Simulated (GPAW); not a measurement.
The system is LiCl.

```
Cl Li
1.0
     0.00000    2.56477    2.56477
     2.56477    0.00000    2.56477
     2.56477    2.56477    0.00000
Cl Li
1 1
Direct
  0.50000 0.50000 0.50000
  0.00000 0.00000 0.00000
```

* Program: GPAW 26.7.0
* Task: relaxation of cell and atoms
* Functional: PBEsol
* Dispersion: D3(BJ)
* Potentials or basis: PAW data sets generated in the run's folder for this functional
* Cutoff: 800 eV
* Basis: pw
* k mesh: 9 × 9 × 9
* Occupations: fermi-dirac, width 0.05 eV
* Spin: no spin polarisation

At the start: pressure -2.9 GPa; volume 16.87 Å³/atom.

Task: Where does the relaxation end?

Result: Over 4 steps the energy falls by 14.0 meV/atom and the volume is 15.44 Å³/atom (-8.5 %); space group Fm-3m (No. 225, to 0.05 Å).

The path:
```
step  energy change (eV)  largest force (eV/Å)  pressure (GPa)  volume (Å³)
   1              0.0000                0.0000           -2.92        33.74
   2             -0.0039                0.0000           -2.75        33.52
   3             -0.0276                0.0000            0.39        30.56
   4             -0.0280                0.0000           -0.04        30.88
```

Final structure:
```
Cl Li
1.0
     0.00000    2.49020    2.49020
     2.49020    0.00000    2.49020
     2.49020    2.49020    0.00000
Cl Li
1 1
Direct
  0.50000 0.50000 0.50000
  0.00000 0.00000 0.00000
```

Caveat: the real-space grid changes only in steps as the cell moves.

Run time: the PBEsol+D3(BJ) cell relaxation behind this (2 atoms in its input) took 23 s of wall time on one thread of Intel Xeon 6975P-C (Granite Rapids). The host was shared with other jobs.
